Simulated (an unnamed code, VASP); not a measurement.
This is a calculation of Cr for VASP 6.6.1.

INCAR

```
SYSTEM = Cr
  PREC = Accurate
  ENCUT = 520
  EDIFF = 1E-7
  ISMEAR = -1
  SIGMA = 0.05
  LREAL = .False.
  LASPH = .True.
  NELM = 150
  ALGO = Normal
  ISIF = 2
  LWAVE = .False.
  LCHARG = .True.
  ISPIN = 2
  MAGMOM = 3 3
  LORBIT = 11
  LMAXMIX = 4
  GGA = PE
  LELF = .True.
  LVHAR = .True.
  NBANDS = 23
```

Contents of KPOINTS:

```
regular mesh
0
Gamma
  11 11 6
  0 0 0
```

Contents of POSCAR:

```
Cr
1.0
    2.7140000000      0.0000000000      0.0000000000
   -1.3570000000      2.3503929459      0.0000000000
    0.0000000000      0.0000000000      4.4100000000
Cr
2
Direct
    0.6779190000      0.3340110000      0.7440990000
    0.3302660000      0.6601540000      0.2546310000
```

Potentials or basis: VASP PAW PBE potentials, release 64 (Cr_pv).

Run with:

```bash
$ cat potpaw_PBE.64/Cr_pv/POTCAR > POTCAR
$ mpirun -np 1 vasp_std > vasp.out
```

**Question.** Set up the same calculation for the unnamed code. Potentials there: unnamed-code PAW.

**Answer.** As run (the cutoff follows the program's own potentials):

Contents of input.yaml:

```yaml
crystal:
  lattice:
    - [2.714, 0.0, 0.0]
    - [-1.357, 2.3503929459, 0.0]
    - [0.0, 0.0, 4.41]
  atoms:
    - { symbol: Cr, position: [0.677919, 0.334011, 0.744099], spin: 3.0 }
    - { symbol: Cr, position: [0.330266, 0.660154, 0.254631], spin: 3.0 }
hamiltonian:
  xc: pbe
  pseudopotentials: { kind: paw }
magnetization:
  spin_polarized: true
kpoints:
  mp_grid: { grid: [11, 11, 6] }
scf:
  occupations: { method: fermi_dirac, width: 0.05 }
output:
  forces: true
  stress: true
  eigenvalues: true
```

Potentials or basis: unnamed-code PAW.

The run is started by

```sh
$ dft run input.yaml --threads 2 --pin off --max-ram 5120MiB --backend cpu --events-out ev --progress --plain --runs-dir out
```

Both were run:

|  | VASP | unnamed code | unnamed code less VASP |
| --- | --- | --- | --- |
| gap on the k mesh at the Fermi level (eV) | none | none | - |
| pressure (GPa) | -25.1 | -25.0 | +0.03 |
| largest component of the traceless stress (GPa) | 2.46 | 2.68 | +0.215 |
| rms of the force components (eV/Å) | 0.066 | 0.073 | +0.0072 |
| net moment per atom (μB) | 0.93 | 0.91 | -0.022 |
| size of the moment on the site where the two differ most (μB) | 0.87 | 0.83 | -0.037 |

Site moments also hang on the region over which each program counts them. Atom by atom the forces differ by 0.007 eV/Å (rms over components). A gap of «none» marks a metal or a gap that the smearing closes. The two sets of potentials don't hold the same shells in valence.

Cost of the runs:

|  | VASP | unnamed code |
| --- | --- | --- |
| wall time | not given | 70 s |
| run on | 1 core | 2 threads |
| processor | Intel Xeon Platinum 8488C (Sapphire Rapids) | Arm Neoverse V1 |
| launch command | `mpirun -np 1 vasp_std > vasp.out` | `dft run input.yaml --threads 2 --pin off --max-ram 5120MiB --backend cpu --events-out ev --progress --plain --runs-dir out` |

Each run was timed once on a shared host, so it is rough. A time includes anything else that the run computed. The unnamed code was a development build.
